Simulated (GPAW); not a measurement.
Here is a GPAW 26.7.0 calculation.

NbRh.cif

```cif
data_NbRh
_cell_length_a 2.84200000
_cell_length_b 2.84200000
_cell_length_c 3.80900000
_cell_angle_alpha 90.00000000
_cell_angle_beta 90.00000000
_cell_angle_gamma 90.00000000
_space_group_name_H-M_alt 'P1'
_space_group_name_Hall 'P 1'
_space_group_IT_number 1
loop_
_space_group_symop_operation_xyz
'x,y,z'
loop_
_atom_site_label
_atom_site_type_symbol
_atom_site_symmetry_multiplicity
_atom_site_Wyckoff_symbol
_atom_site_fract_x
_atom_site_fract_y
_atom_site_fract_z
_atom_site_occupancy
Rh1 Rh 1 a 0.5000000000 0.5000000000 0.5000000000 1
Nb1 Nb 1 a 0.0000000000 0.0000000000 0.0000000000 1
```

Potentials or basis: GPAW PAW data sets (gpaw-data 1.2.1), pw.

Launch:

```bash
$ OMP_NUM_THREADS=1 gpaw run NbRh.cif -p 'mode=PW(600),xc=PBE,kpts={size:(9,9,7),gamma:True},occupations={name:fermi-dirac,width:0.05},nbands=27,convergence={density:1e-05,energy:1e-05},maxiter=150,txt=gpaw.txt' --properties efs -w gs.gpw
```

Task: Predict the pressure.

Result: 7.3 GPa.

Task: What does it give for the band gap on the k mesh?

Result: None (metal or under the smearing width).

Stress tensor (GPa, compression positive):
```
6.09 0.00 0.00
0.00 6.09 0.00
0.00 0.00 9.77
```

Cost: the PBE single point behind this (2 atoms in its input) took 31 s (wall time) on one thread of Arm Neoverse V2. The host was shared with other jobs.
